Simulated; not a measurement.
# SiO2 — 17O NMR of the central transition

Cell: a computed structure from the Materials Project (it need not be an observed phase).

Space group Ama2 (No. 40); a = 8.2771, b = 8.8087, c = 4.9620 Å.

| site | Wyckoff | site symmetry | x | y | z |
| --- | --- | --- | --- | --- | --- |
| Si | 8c | 1 | 0.9373 | 0.1642 | 0.5045 |
| O5 | 4a | ..2 | 0.0000 | 0.0000 | 0.6034 |
| O6 | 8c | 1 | 0.5433 | 0.7833 | 0.2486 |
| O7 | 4b | m.. | 0.2500 | 0.8438 | 0.4174 |

One atom of each set is listed; the run and its k-mesh use a cell of 12 atoms with edges of 8.28, 5.06, 5.06 Å.

All values are calculated (DFT, PBE, plane waves and PAW, scalar-relativistic, 420 eV cutoff, Γ-centred 3×6×6 k-points, Fermi–Dirac smearing 0.02 eV), not measured.

17O has I = 5/2 and Q = -25.58 mb (Pyykkö 2018); at 14.1 T its Larmor frequency is ν₀ = 81.4 MHz. Only the quadrupole interaction is simulated: positions count from each site's isotropic chemical shift, and J coupling is left out, as are shift anisotropy and dipolar coupling, which fast spinning averages.

Q: Give C_Q, η, the quadrupolar product P_Q = |C_Q|(1 + η²/3)^½, the second-order isotropic shift and the breadth of the pattern (fast magic-angle spinning) for each O site.

A: 

```csv
site,first shell,C_Q (MHz),η,P_Q (MHz),δ_QIS (ppm),breadth (kHz)
O5,"2 Si at 1.61 Å, angle 145°",-5.68,0.18,5.71,-29.5,5.41
O6,"2 Si at 1.61 Å, angle 147°",-5.77,0.16,5.79,-30.4,5.53
O7,"2 Si at 1.61 Å, angle 148°",-5.81,0.13,5.82,-30.7,5.56
```

δ_QIS = −(ν_Q²/30ν₀²)[I(I+1) − 3/4](1 + η²/3) × 10⁶ ppm with ν_Q = 3|C_Q|/[2I(2I−1)]; it falls as 1/B₀² in ppm, and the breadth as 1/B₀ in kHz.

At O5, O6 and O7 V_zz runs parallel to the line that joins its two neighbours (within 1°) in each case.

At this cell the principal stresses reach 5 GPa in size with PBE, which can matter for small gradients. The largest force is 0.3 eV/Å, so the atoms aren't at the calculated equilibrium and relaxing them would move these values.

Hardware: 1 thread of Arm Neoverse V2 (aarch64; 8 cores open to the job, memory cap 2.5 GiB, no GPU), a shared host with a load of 0.7 a core. Wall time 25 s, CPU time 25 s, peak memory 0.43 GiB.
